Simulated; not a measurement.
# SCF settings study, Na4CoO3

The cell (16 atoms) is Na4CoO3 in the coordinates of a database entry, unrelaxed (space group Cc). Forces or pressure are large there, so the entry is far from the computed equilibrium and may be faulty or of a sample under other conditions. Source: COD entry 1523213, which need not be the ambient phase.

```xyz
16
Lattice="5.4965 -2.8745 0.0000 5.4965 2.8745 0.0000 -3.3016 0.0000 7.4294" Properties=species:S:1:pos:R:3 pbc="T T T"
Na    5.4914   -1.9719    3.6479
Na    3.8406    1.9719    7.3626
O     3.2205    0.0172    0.9658
O     1.5697   -0.0172    4.6805
Na    6.4351    0.8853    4.8886
Na    8.0859   -0.8853    1.1738
Co    4.6617    0.8681    2.1679
Co    3.0109   -0.8681    5.8826
O     4.0024    2.5698    2.5706
O     2.3516   -2.5698    6.2853
Na    2.7648    1.8454    4.2422
Na    4.4156   -1.8454    0.5275
O     6.1031    0.0920    2.6672
O     4.4523   -0.0920    6.3819
Na    2.4939   -1.2188    2.9718
Na    0.8431    1.2188    6.6865
```

Numbers behind element symbols give the atom's place in this list.

Method: DFT, r2SCAN, PAW, plane waves, scalar-relativistic.

```json
{
  "Plane-wave cutoff": "500 eV",
  "k-point mesh": "3×3×2 (Γ-centred)",
  "Occupations": "Fermi–Dirac smearing, 0.05 eV",
  "Valence electrons": "142",
  "Spin": "off"
}
```

The starting density is a sum of atomic densities corrected by a trained network, so it is already close to self-consistency.

A semilocal functional without U tends to delocalise d and f electrons, and can give a metal where the real compound is an insulator. Spin is off, though the compound may be magnetic.

The run was started with:
```sh
dft run input.yaml --threads 2 --pin off --max-ram 5120MiB --backend cpu --events-out ev --progress --plain --runs-dir out
```

Machine: 2 threads of Intel(R) Xeon(R) 6975P-C (Granite Rapids), with other jobs on the host.

Each row changes the named settings. The search for lower states is off throughout, and rows that name a mixer don't switch to direct minimisation unless they say so. “A, then B” is a new run with the settings A changed by B. Counts include iterations that the program adds to test a close or to solve more bands, and some failed runs stop two short of their limit.

```csv
settings,iteration limit,outcome,wall time (s),result against the default run
default SCF settings,default,converged in 18 iterations,21,reference
1 band beyond the filled ones,60,converged in 19 iterations,20,the same free energy
"Broyden, β 0.3, history 8, no preconditioner",60,converged in 18 iterations,21,the same free energy
"Anderson, β 1.5, history 8",60,input refused,0.02,"invalid value for `scf.mixing.beta`: must be finite and in (0, 1]; got 1.5"
"Anderson, β 1.5, history 8, then β lowered to 0.375",60,converged in 20 iterations,26,the same free energy
"linear mixing, β 0.2, no preconditioner",60,not converged after 60 iterations,71,oscillates
"linear mixing, β 0.2, no preconditioner, then Kerker preconditioner added",60,not converged after 60 iterations,54,slow
"linear mixing, β 0.2, no preconditioner, then mixing history raised to 8",60,converged in 20 iterations,23,the same free energy
"linear mixing, β 0.2, no preconditioner, then β lowered to 0.05",60,not converged after 60 iterations,47,slow
"linear mixing, β 0.2, no preconditioner, then a switch to direct minimisation allowed after 20 iterations, with a limit of 60",60,converged in 25 iterations,64,the same free energy
"Anderson, β 0.2, history 12, no preconditioner",60,converged in 19 iterations,20,the same free energy
"Fermi–Dirac width 0.003 eV, no switch to direct minimisation",60,converged in 24 iterations,27,"free energy shifted by +6.6 meV/atom, zero-width estimate shifted by +1.3 meV/atom, forces change by up to 0.289 eV/Å, pressure 0.2 GPa against 0.3"
misspelt key scf.mixing.betta,default,input refused,0.02,"YAML parse error: error: line 33 column 13: unknown field `betta`, expected one of algorithm, preconditioner, beta, beta_mag, beta_mag_transverse, tau, ndim, q_tf, eps_inf, rho_ref, vacuum_switching, restart, globalisation, [...]"
"Broyden, β 0.3, preconditioner Kerker scaled by the density of states",60,converged in 26 iterations,25,the same free energy
iteration limit 10,10,not converged after 10 iterations,11,cut off early
"iteration limit 10, then iteration limit raised to 200",200,converged in 18 iterations,22,the same free energy
```

With the default settings (MSR1 mixing, preconditioner LDOS) the run converges, with no gap on the k-mesh. At the default threshold and band count the same state takes 18 iterations at best (“default SCF settings”) and 26 at worst (“Broyden, β 0.3, preconditioner Kerker scaled by the density of states”). 6 of 16 runs gave no result.
